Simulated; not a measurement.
CoSn2: a faulty run and its cure

The input below was meant for crystalline CoSn2, with PBEsol, plane waves and PAW.

```yaml
crystal:
  lattice:
    - [-6.0140557885, 6.0140557885, 5.156119786]
    - [6.0140557885, -6.0140557885, 5.156119786]
    - [6.0140557885, 6.0140557885, -5.156119786]
  atoms:
    - { symbol: Co, position: [0.25, 0.25, 0.0] }
    - { symbol: Co, position: [0.75, 0.75, 0.0] }
    - { symbol: Sn, position: [0.658, 0.158, 0.816] }
    - { symbol: Sn, position: [0.158, 0.342, 0.5] }
    - { symbol: Sn, position: [0.342, 0.842, 0.184] }
    - { symbol: Sn, position: [0.842, 0.658, 0.5] }
basis:
  ecutwfc: 420
kpoints:
  mp_grid: { grid: [4, 4, 4] }
hamiltonian:
  xc: pbesol
scf:
  occupations: { method: gaussian, width: 0.1 }
  max_iter: 73
output:
  forces: true
  stress: true
  eigenvalues: true
```

Command:

```bash
dft run input.yaml --threads 1 --pin off --max-ram 2560MiB --backend cpu --events-out ev --progress --plain --runs-dir out
```

From the log (HF is the Harris–Foulkes energy, dr2 the density residual in eV):

```text
Pseudopotential: Co, paw, valence charge 17, recommended cutoff 420 eV (normal)
Pseudopotential: Sn, paw, valence charge 14, recommended cutoff 420 eV (normal)
Crystal: 6 atoms, lattice volume = 745.964 Å³
Basis set: ecut = 420 eV, 14617 PW (Γ), exchange–correlation on 144×144×144 points (8 copies of the dense FFT grid, shifted against one another)
Bands: 54, of which v1, the nominal top of the filled ones, is band 45 counted from 1 (44 counted from 0)
Symmetry: 16 space group operations
Space group: I4/mcm (ITA 140), of the structure as read, at distance tolerance 9.1e-5 Å
k-points: 13 of 64
PAW frozen core: Co, regenerated for the run's functional, and the local potential with it (the file was generated under x = pbe(κ = 0.804, μ = 0.2195), c = pbe(β = 0.0667))
PAW frozen core: Sn, regenerated for the run's functional, and the local potential with it (the file was generated under x = pbe(κ = 0.804, μ = 0.2195), c = pbe(β = 0.0667))
Initial density: superposition of atomic densities, corrected by the library's trained network
SCF iter   1: HF=-33959.402167 eV  Δρ=8.91e-2  dr2=9.33e1
SCF iter   2: HF=-34050.858892 eV  Δρ=3.87e-1  dr2=1.49e3  recentre
SCF iter   3: HF=-33958.915116 eV  Δρ=1.66e-1  dr2=2.75e2
automatic band count: the SCF goes on with 63 bands, as 54 were too few: the levels above may hold too much charge
SCF iter   4: HF=-33959.748733 eV  Δρ=9.47e-2  dr2=9.63e1
   ...
SCF iter  19: HF=-33957.714925 eV  Δρ=1.08e-5  dr2=1.05e-6
SCF iter  20: HF=-33957.714925 eV  Δρ=1.34e-5  dr2=1.73e-6
SCF iter  21: F=-33957.714925 eV  HF=-33957.714925 eV  Δρ=8.19e-7  dr2=4.89e-9
SCF 1 converged in 21 iterations: F = -33957.714925 eV  dr2 = 4.89e-9
SCF converged after 21 iterations
Free energy (F): -33957.714925 eV
E sigma→0 (E₀):  -33957.523175 eV
Entropy (-TS):   -0.383501 eV (-63.917 meV/atom)
Fermi energy:    -1.165565 eV
--- Forces (eV/Å), atoms counted from 1 ---
  atom   1  Co     0.00000000    -0.00000000     0.00000000
  atom   2  Co     0.00000000    -0.00000000     0.00000000
  atom   3  Sn    -0.01735342    -0.01735342     0.00000000
  atom   4  Sn     0.01735342    -0.01735342     0.00000000
  atom   5  Sn     0.01735342     0.01735342     0.00000000
  atom   6  Sn    -0.01735342     0.01735342     0.00000000
--- Stress (GPa, compression-positive) ---
       -1.862411      -0.000000       0.000000
       -0.000000      -1.862411       0.000000
        0.000000       0.000000      -1.603233
  P = ⅓ Tr σ = -1.7760 GPa (-17.760 kbar)
```

**Question.** The run finished without an error. What is wrong all the same?

**Answer.** The fault is lattice vectors in bohr read as angstrom. Every length is 1.89 times too long, so the atoms are nearly free. The cure is the vectors in angstrom.

The change to the input (which also takes the mesh and iteration limit of the reference run):

```diff
 crystal:
   lattice:
-    - [-6.0140557885, 6.0140557885, 5.156119786]
-    - [6.0140557885, -6.0140557885, 5.156119786]
-    - [6.0140557885, 6.0140557885, -5.156119786]
+    - [-3.1825, 3.1825, 2.7285]
+    - [3.1825, -3.1825, 2.7285]
+    - [3.1825, 3.1825, -2.7285]
 kpoints:
-  mp_grid: { grid: [4, 4, 4] }
+  mp_grid: { grid: [8, 8, 8] }
 scf:
-  max_iter: 73
```

With the mended input the run converges and gives a pressure of -4.09 GPa, a largest force of 0.873 eV/Å, no gap. The faulty run's energy lay 4.69 eV per atom higher.

Time of the mended run: 19 s on 1 thread of Intel(R) Xeon(R) Platinum 8488C (Sapphire Rapids) (shared host), peak memory 0.57 GiB.